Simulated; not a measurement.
Input and command of a calculation (plane waves; scalar-relativistic PAW potentials unless the input names others):

```yaml
crystal:
  lattice:
    - [-1.5501787784, 1.5501787784, 1.5501787784]
    - [1.5501787784, -1.5501787784, 1.5501787784]
    - [1.5501787784, 1.5501787784, -1.5501787784]
  atoms:
    - { symbol: Zn, position: [0.0, 0.0, 0.0], spin: 2.0 }
basis:
  ecutwfc: 420
kpoints:
  mp_grid: { grid: [18, 18, 18] }
hamiltonian:
  xc: pbe
scf:
  occupations: { method: gaussian, width: 0.1 }
  max_iter: 75
output:
  forces: true
  eigenvalues: true
  stress: true
```

```bash
dft run input.yaml --threads 1 --pin off --max-ram 2560MiB --backend cpu --events-out ev --progress --plain --runs-dir out
```

**Question.** What will the program do with this input?

**Answer.** The program refuses it, because of a moment without spin polarisation (crystal.atoms[0].spin: not typed → 2.0). Without that key it is accepted.

Abridged log:
```
Error: inconsistent input (magnetization.spin_polarized): false but per-atom `spin:`, `per_species`, `initial_magnetization`, `magnetic_field`, or `spin_locking` is set
```